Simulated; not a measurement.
# MoS2: relaxation of the atoms with PBE

Aim: the relaxation of the atoms of MoS2 with PBE.

All numbers are computed with an electronic-structure code; they aren't measurements. Logs are shortened: lines on timing, memory, paths and dates and some standing lists are left out, and cuts for length are marked.

## 1. The cell of the first run

The cell holds a slab with vacuum, 9 atoms: a = 3.184 Å, b = 3.170 Å, c = 28.387 Å, α = 90.00°, β = 90.00°, γ = 119.57°.

## 2. Relaxation of the atoms, PBE (strained by +1 %)

Contents of input.yaml:

```yaml
crystal:
  lattice:
    - [3.1840155185, 0.0159200776, 0.0]
    - [-1.5782205676, 2.7494782862, 0.0]
    - [0.0, 0.0, 28.3873198]
  atoms:
    - { symbol: Mo, position: [0.3333333333, 0.6666666667, 0.22816477] }
    - { symbol: Mo, position: [0.3333333333, 0.6666666667, 0.77183523] }
    - { symbol: Mo, position: [0.6666666667, 0.3333333333, 0.0] }
    - { symbol: S, position: [0.6666666667, 0.3333333333, 0.17349309] }
    - { symbol: S, position: [0.6666666667, 0.3333333333, 0.71718751] }
    - { symbol: S, position: [0.3333333333, 0.6666666667, 0.94533412] }
    - { symbol: S, position: [0.6666666667, 0.3333333333, 0.28281249] }
    - { symbol: S, position: [0.6666666667, 0.3333333333, 0.82650691] }
    - { symbol: S, position: [0.3333333333, 0.6666666667, 0.05466588] }
hamiltonian:
  xc: pbe
  pseudopotentials: { kind: paw }
kpoints:
  mp_grid: { grid: [7, 7, 1] }
scf:
  occupations: { method: fermi_dirac, width: 0.05 }
output:
  forces: true
  stress: true
  eigenvalues: true
relax:
  f_tol: 0.01
  max_steps: 40
```

Potentials or basis: built-in PAW.

Started as:

```bash
$ dft run input.yaml --threads 4 --pin off --max-ram 11264MiB --backend cpu --events-out ev --progress --plain --runs-dir out
```

Log:

```text
Warning: output.stress: scf.convergence.dr2_threshold = 1e-7 eV (the SCF's general default) is looser than the 9e-10 eV advised for a printed stress (1e-10 eV for each atom of the cell: 9). What an SCF threshold leaves in a stress goes as its square root, and in the free energy as the threshold itself, and one threshold admits the most on a small cell: of the crystals measured, under no hybrid functional and no lock of the moments, on runs that ended without the residual-converged pass, on stresses that held no estimate of that error, the worst erred by over 100 MPa in a component at 1e-7 eV an atom and by under 5 at 1e-10. Every solve of this run answers to scf.convergence.dr2_threshold, and the tensor of one is reported: a single SCF on the reported geometry and on this run's grids (its basis.xc_grid and basis.ecutrho_ratio typed), with scf.convergence.dr2_threshold at 9e-10 eV or tighter, prints it and tightens no other solve. Else set scf.convergence.dr2_threshold to 9e-10 eV or tighter. The threshold is an SCF's pass mark: one that does not reach it within its budget of iterations ends unconverged, or closes short of it on a stop that the run arms, and scf.convergence.dr2_threshold's page says what that costs each kind of run
Warning: RAYON_NUM_THREADS=4 ignored (pool sized by the plan → 4); use --threads N
Engine: dft, aarch64-unknown-linux-gnu
Pseudopotentials: kind: paw
Pseudopotential: Mo, paw, valence charge 14, recommended cutoff 420 eV (normal), Mo.paw
Pseudopotential: S, paw, valence charge 6, recommended cutoff 420 eV (normal), S.paw
Functional definition: PBE
  parameter kappa = 0.804
  parameter beta = 0.06672455060314922
  exchange = pbe_x(kappa = kappa, mu = beta*pi^2/3)
  correlation = pbe_c(beta = beta)
Crystal: 9 atoms, lattice volume = 249.227 Å³
Basis set: ecut = 420 eV, 4887 PW (Γ), exchange–correlation on 48×48×384 points (8 copies of the dense FFT grid, shifted against one another)
Bands: 48, of which v1, the nominal top of the filled ones, is band 39 counted from 1 (38 counted from 0)
Symmetry: 2 space group operations
Space group: Pm (ITA 6), of the structure as read, at distance tolerance 6.3e-5 Å
k-points: 25 of 49 (time reversal used)
Non-local potential: Mo, projectors of the file, l = 0: 3, l = 1: 2, l = 2: 2, l = 3: 1
Non-local potential: S, projectors of the file, l = 0: 2, l = 1: 2, l = 2: 2
PAW form: soft (Blöchl's): semilocal exchange-correlation on the pseudo side does not see the compensation charge
PAW one-centre angular grid: Mo, 590 points (default); XC on 64 Gauss nodes
PAW one-centre angular grid: S, 110 points (default); XC on 64 Gauss nodes
Initial density: superposition of atomic densities (neutral atoms: chi_scale 0, normalization atom), corrected by the library's trained network
Initial wavefunctions: pseudopotential atomic-orbital guess
Functional: x = pbe(κ = 0.804, μ = 0.2195149727645171), c = pbe(β = 0.06672455060314922)
SCF iter   1: F=—  HF=-20288.398815 eV  |F-HF|=—  |Δ(HF+E_count)|=         —  Δρ=4.54e-3  dr2=6.74e-2  ethr=1.77e-3  ⟨swp⟩=9.7  Hψ=5798  notcnv=0
preconditioner: auto → Resta (q_TF=auto, 2.248 Å⁻¹)  ε∞=6.0  [insulator: Δε(μ)=1.326 eV  Ē_g=7.704 eV  σ=0.050 eV  W_gap=1.00  n_scr=20 (ndim 8)  ℏωp=17.3 eV  f_vac=0.330  D(μ)=0.00/eV (n_scr^D=0)  ε∞_Penn≈6.0  vacuum switching on, ρ_ref=4.3e-3 e/Å³]
SCF iter   2: F=—  HF=-20288.409936 eV  |F-HF|=—  |Δ(HF+E_count)|=   1.11e-2  Δρ=2.54e-3  dr2=7.16e-3  ethr=8.64e-5  ⟨swp⟩=2.0  Hψ=1962  notcnv=0  defer=19
SCF iter   3: F=—  HF=-20288.415176 eV  |F-HF|=—  |Δ(HF+E_count)|=   5.24e-3  Δρ=1.36e-3  dr2=1.84e-3  ethr=9.18e-6  ⟨swp⟩=2.2  Hψ=1802  notcnv=0  defer=19
SCF iter   4: F=—  HF=-20288.417704 eV  |F-HF|=—  |Δ(HF+E_count)|=   2.53e-3  Δρ=2.18e-4  dr2=2.71e-4  ethr=2.36e-6  ⟨swp⟩=2.0  Hψ=1799  notcnv=0  defer=19
SCF iter   5: F=—  HF=-20288.417682 eV  |F-HF|=—  |Δ(HF+E_count)|=   2.14e-5  Δρ=7.60e-5  dr2=2.55e-5  ethr=3.47e-7  ⟨swp⟩=2.4  Hψ=1723  notcnv=0  defer=22
SCF iter   6: F=—  HF=-20288.417696 eV  |F-HF|=—  |Δ(HF+E_count)|=   1.35e-5  Δρ=2.91e-5  dr2=4.56e-6  ethr=3.26e-8  ⟨swp⟩=2.0  Hψ=1824  notcnv=0  defer=22
SCF iter   7: F=-20288.417695 eV  HF=-20288.417696 eV  |F-HF|=3.36e-7  |Δ(HF+E_count)|=   2.11e-7  Δρ=1.22e-5  dr2=7.92e-7  ethr=3.21e-9  ⟨swp⟩=9.4  Hψ=5387  notcnv=0
SCF 1 converged in 7 iterations: F = -20288.417695 eV  dr2 = 7.92e-7
relax step   1: F+E_penalty+E_count = -20288.41769529 eV  Δ(F+E_penalty+E_count) = +0.000e0 eV  max|allowed force component| = 2.166e-1 eV/Å  Δτ_max = 0.0000 Å  (7 SCF iters, dr2 threshold 2.50e-6 eV, accepted)
Initial density: handed on by an earlier stage of this run
Initial wavefunctions: those handed on with the density
iter 1 solved again at ethr=5.69e-4 eV; its pass at ethr=3.10e-3 eV (dr2=4.44e-1 eV) is discarded
SCF iter   1: F=—  HF=-20288.517484 eV  |F-HF|=—  |Δ(HF+E_count)|=         —  Δρ=1.54e-2  dr2=4.39e-1  ethr=5.69e-4  ⟨swp⟩=1.0  Hψ=5271  notcnv=0  defer=18
preconditioner: auto → Resta (q_TF=auto, 2.248 Å⁻¹)  ε∞=6.1  [insulator: Δε(μ)=1.466 eV  Ē_g=7.682 eV  σ=0.050 eV  W_gap=1.00  n_scr=20 (ndim 8)  ℏωp=17.3 eV  f_vac=0.324  D(μ)=0.00/eV (n_scr^D=0)  ε∞_Penn≈6.1  vacuum switching on, ρ_ref=4.3e-3 e/Å³]
SCF iter   2: F=—  HF=-20288.451730 eV  |F-HF|=—  |Δ(HF+E_count)|=   6.58e-2  Δρ=7.98e-3  dr2=1.08e-1  ethr=5.63e-4  ⟨swp⟩=2.0  Hψ=1625  notcnv=0  defer=18
SCF iter   3: F=—  HF=-20288.440999 eV  |F-HF|=—  |Δ(HF+E_count)|=   1.07e-2  Δρ=3.63e-3  dr2=3.96e-2  ethr=1.38e-4  ⟨swp⟩=2.3  Hψ=2245  notcnv=0  defer=25
[... 77 lines left out ...]
SCF iter   7: F=—  HF=-20288.453940 eV  |F-HF|=—  |Δ(HF+E_count)|=   9.84e-5  Δρ=9.42e-6  dr2=1.57e-6  ethr=2.25e-8  ⟨swp⟩=2.0  Hψ=1630  notcnv=0  defer=28
SCF iter   8: F=—  HF=-20288.453940 eV  |F-HF|=—  |Δ(HF+E_count)|=   2.98e-7  Δρ=3.28e-6  dr2=1.33e-7  ethr=2.02e-9  ⟨swp⟩=2.0  Hψ=1670  notcnv=0  defer=28
SCF iter   9: F=-20288.453940 eV  HF=-20288.453940 eV  |F-HF|=7.99e-9  |Δ(HF+E_count)|=   2.77e-8  Δρ=1.22e-6  dr2=1.25e-8  ethr=1.28e-10  ⟨swp⟩=9.5  Hψ=5104  notcnv=0
SCF 8 converged in 9 iterations: F = -20288.453940 eV  dr2 = 1.25e-8
relax step   8: F+E_penalty+E_count = -20288.45393992 eV  Δ(F+E_penalty+E_count) = -8.226e-5 eV  max|allowed force component| = 2.594e-4 eV/Å  Δτ_max = 0.0624 Å  (9 SCF iters, accepted)
SCF converged after 9 iterations
Free energy (F): -20288.453940 eV
Harris-Foulkes:  -20288.453940 eV  (|F-HF|=7.99e-9)
Internal energy: -20288.453940 eV  (E = F + TS)
E sigma→0 (E₀):  -20288.453940 eV
Entropy (-TS):   -0.000000 eV (-0.000 meV/atom)
Fermi energy:    5.444772 eV
--- Per-component energies (eV) ---
  E_band       = -914.424574
  E_kinetic    = 1964.796371
  E_local      = -27052.091821  (includes V_loc(G=0)·N_el)
  E_nonlocal   = 597.193085
  E_hartree    = 12624.304952
  E_xc         = -1134.173632
  E_vxc        = -1213.122466  (∫ρ·V_xc dr)
  E_paw        = -13204.416276  (= ΣΔE_a)
  E_vpaw       = -459.809590  (= ΣTr[D̂ρ^β])
  E_aug_tail   = 0.000126  (compensation charges beyond the density's cutoff)
  E_ewald      = 5915.933255
  E_smearing   = -0.000000  (= −TS)
  E_closure    = 0.000000  (closes the sum)
  Σ components = -20288.453940   (vs F -20288.453940, Δ=0.00e0)
--- Forces (eV/Å), atoms counted from 1 ---
  atom   1  Mo     0.00000157    -0.00000446     0.00008799
  atom   2  Mo     0.00000157    -0.00000446    -0.00008799
  atom   3  Mo     0.00000335     0.00000467    -0.00000000
  atom   4  S     -0.00000409     0.00000229     0.00025936
  atom   5  S     -0.00000645     0.00000239     0.00006960
  atom   6  S      0.00000760    -0.00000230     0.00015396
  atom   7  S     -0.00000645     0.00000239    -0.00006960
  atom   8  S     -0.00000409     0.00000229    -0.00025936
  atom   9  S      0.00000760    -0.00000230    -0.00015396
  max |Σ_I F_I| component: 6.12e-7 eV/Å
--- Stress (GPa, compression-positive) ---
        0.054847      -0.524820      -0.000000
       -0.524820       0.064892       0.000000
       -0.000000       0.000000       0.001387
  P = ⅓ Tr σ = 0.0404 GPa (0.404 kbar)
--- Band table (eV; the first three rows and the last of 25) ---
  k-point 0: bands = ["-56.3810", "-56.3805", "-56.3805", "-30.5157", "-30.5152", "-30.5151", "-30.3190", "-30.3185", "-30.3185", "-30.3030", "-30.3025", "-30.3025", "-9.5945", "-9.5868", "-9.5797", "-8.2966", "-8.2826", "-8.2695", "-1.1660", "-1.1040", "-1.0422", "1.8324", "1.8329", "1.8330", "1.9385", "1.9391", "1.9391", "2.5126", "2.7134", "2.9262", "2.9582", "2.9597", "2.9659", "3.0212", "3.0225", "3.0249", "4.3633", "4.5130", "4.6493", "7.2201", "7.2212", "7.2217", "7.2750", "7.2761", "7.2765", "7.4472", "7.4516", "7.4553"]
  k-point 1: bands = ["-56.3740", "-56.3735", "-56.3735", "-30.5017", "-30.5012", "-30.5012", "-30.3827", "-30.3822", "-30.3822", "-30.3267", "-30.3262", "-30.3262", "-9.3019", "-9.2944", "-9.2874", "-8.1750", "-8.1624", "-8.1506", "-0.8471", "-0.7869", "-0.7266", "1.2931", "1.2948", "1.2964", "1.6970", "1.7758", "1.8463", "2.1893", "2.1902", "2.1905", "2.5642", "2.5655", "2.5664", "3.3312", "3.4245", "3.5380", "4.2255", "4.3112", "4.3826", "6.8163", "6.8835", "6.9646", "7.0189", "7.0672", "7.0885", "7.1918", "7.1971", "7.2020"]
  k-point 2: bands = ["-56.3583", "-56.3578", "-56.3578", "-30.5390", "-30.5385", "-30.5385", "-30.4702", "-30.4697", "-30.4697", "-30.3636", "-30.3631", "-30.3631", "-8.5654", "-8.5588", "-8.5529", "-7.8721", "-7.8631", "-7.8550", "-0.5673", "-0.5372", "-0.5081", "0.5914", "0.6032", "0.6403", "0.6484", "0.6850", "0.7007", "1.8453", "1.8470", "1.8483", "2.8918", "2.8939", "2.8956", "2.9712", "3.0381", "3.1069", "3.6062", "3.6226", "3.6357", "6.5960", "6.7002", "6.7567", "6.7652", "6.7653", "6.8229", "7.5114", "7.6076", "7.7008"]
  k-point 24: bands = ["-56.3489", "-56.3484", "-56.3484", "-30.6081", "-30.6076", "-30.6076", "-30.4511", "-30.4506", "-30.4506", "-30.4100", "-30.4095", "-30.4095", "-8.0395", "-8.0344", "-8.0300", "-7.6569", "-7.6509", "-7.6458", "-0.7208", "-0.7065", "-0.6930", "0.0283", "0.0349", "0.0405", "0.6841", "0.7118", "0.7394", "1.2557", "1.2869", "1.3149", "2.4119", "2.4178", "2.4230", "3.0178", "3.0354", "3.0523", "3.7702", "3.7730", "3.7749", "6.5460", "6.6275", "6.7098", "7.0441", "7.0507", "7.0616", "7.5812", "7.6552", "7.7231"]
--- Relaxed structure (8 steps of the walk, 8 accepted, 0 SCFs on fresh bases) ---
  F+E_penalty+E_count = -20288.45393992 eV   max|allowed force component| = 2.594e-4 eV/Å
  atoms:
    - { symbol: Mo, position: [0.333578753185897, 0.6666595673313966, 0.2599989162727288] }
    - { symbol: Mo, position: [0.3335787531858971, 0.6666595673313966, 0.7400010837272714] }
    - { symbol: Mo, position: [0.6655456931195579, 0.3333635254860944, 8.254089983919463e-20] }
    - { symbol: S, position: [0.6678577778180035, 0.33330227660824857, 0.20494143985990904] }
    - { symbol: S, position: [0.6678575259412189, 0.3333022095777758, 0.6849464662515659] }
    - { symbol: S, position: [0.33126642984510174, 0.6667208503895321, 0.9449431697229799] }
    - { symbol: S, position: [0.6678575259412188, 0.3333022095777758, 0.31505353374843426] }
    - { symbol: S, position: [0.6678577778180035, 0.33330227660824857, 0.795058560140091] }
    - { symbol: S, position: [0.33126642984510174, 0.6667208503895321, 0.05505683027702032] }
```

It took 53 s on 4 threads of Arm Neoverse V2, shared host; peak memory 0.7 GiB.

What came out:

| Quantity | Value |
| --- | --- |
| Free energy | -20288.4539 eV |
| Energy gained by relaxing | 4.0 meV/atom |
| Ionic steps | 8 |
| Band gap on the k mesh | 1.73 eV, indirect (least direct gap 2.10 eV) |

Stress tensor (GPa, compression positive):
```
 0.05 -0.52  0.00
-0.52  0.06  0.00
 0.00  0.00  0.00
```

Step by step:
```csv
step,energy change (eV),largest force (eV/Å)
1,0.0000,0.2190
2,-0.0199,0.0833
3,-0.0291,0.0375
4,-0.0339,0.0058
5,-0.0339,0.0058
6,-0.0357,0.0015
7,-0.0362,0.0007
8,-0.0362,0.0003
```

Final structure:
```
CELL_PARAMETERS angstrom
3.18402 0.01592 0.00000
-1.57822 2.74948 0.00000
0.00000 0.00000 28.38732
ATOMIC_POSITIONS crystal
Mo 0.33358 0.66666 0.26000
Mo 0.33358 0.66666 0.74000
Mo 0.66555 0.33336 0.00000
S 0.66786 0.33330 0.20494
S 0.66786 0.33330 0.68495
S 0.33127 0.66672 0.94494
S 0.66786 0.33330 0.31505
S 0.66786 0.33330 0.79506
S 0.33127 0.66672 0.05506
```

Caveat: odd divisions of the mesh miss points on the zone boundary, where band edges often lie, so the gap on the mesh can be too wide; without dispersion, layers of such crystals drift apart on relaxing, which shifts levels and gaps; volumes and pressures include the vacuum; the thresholds are loose for stress.
